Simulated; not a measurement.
Runs of the program on BaGaGeH. It takes space group P3m1 (No. 156, trigonal). Conventional cell: a = 4.334 Å, b = 4.334 Å, c = 5.189 Å, α = 90.00°, β = 90.00°, γ = 120.00°. Ba (site symmetry 3m) is surrounded by 3 H at 2.59 Å. Ge (site symmetry 3m) is surrounded by 3 Ga at 2.56 Å. Around Ga (site symmetry 3m) lie 1 H at 1.71 Å. H (site symmetry 3m) has 1 Ga at 1.71 Å as nearest neighbours.

| task | level | cutoff (eV) | smearing | gap on the mesh (eV) | pressure (GPa) | largest force (eV/Å) |
| --- | --- | --- | --- | --- | --- | --- |
| single point | PBEsol | 420 | gaussian 0.05 eV | 0.53 | -1.3 | 0.15 |
| density of states | r2SCAN+rVV10 | 500 | fermi-dirac 0.02 eV | 0.77 | (b) | (c) |
| Born charges and dielectric tensor | BLYP+D4 | 420 | fixed | (a) | - | - |
| single point | PBE | 420 | gaussian 0.05 eV | 0.53 | 1.4 | 0.18 |

Alike in all rows: potentials or basis built-in PAW; no spin polarisation; cell as given; k mesh 7 × 7 × 5.

Question: Fill in the values left out.

Answer: (a) 0.39; (b) -0.5; (c) 0.06.

Caveats: odd divisions of the mesh miss points on the zone boundary, where band edges often lie, so the gap on the mesh can be too wide; spin-orbit coupling is left out, which moves the levels of the heavy elements; the PAW data sets come from PBE, with cores solved anew for the run's functional, which leaves a small shift of forces and pressure (some runs); the gap is small at this level, which inflates the dielectric constant (some runs).

A k mesh can miss the band edges, and the runs leave out spin-orbit coupling on Ba, Ga, Ge.

Timing: 4 timed runs behind this (inputs of 4 atoms) took 2.8 s to 1.7 min of wall time each, on 2 threads of Intel Xeon Platinum 8375C (Ice Lake). For example: PBEsol single point, 2.8 s; PBE single point, 3.6 s. Launch command: `dft run input.yaml --threads 2 --pin off --max-ram 5632MiB --backend cpu --events-out ev --progress --plain --runs-dir out`. The times give a sense of scale, and aren't a controlled comparison. The hosts were shared with other jobs. The program was a development build.
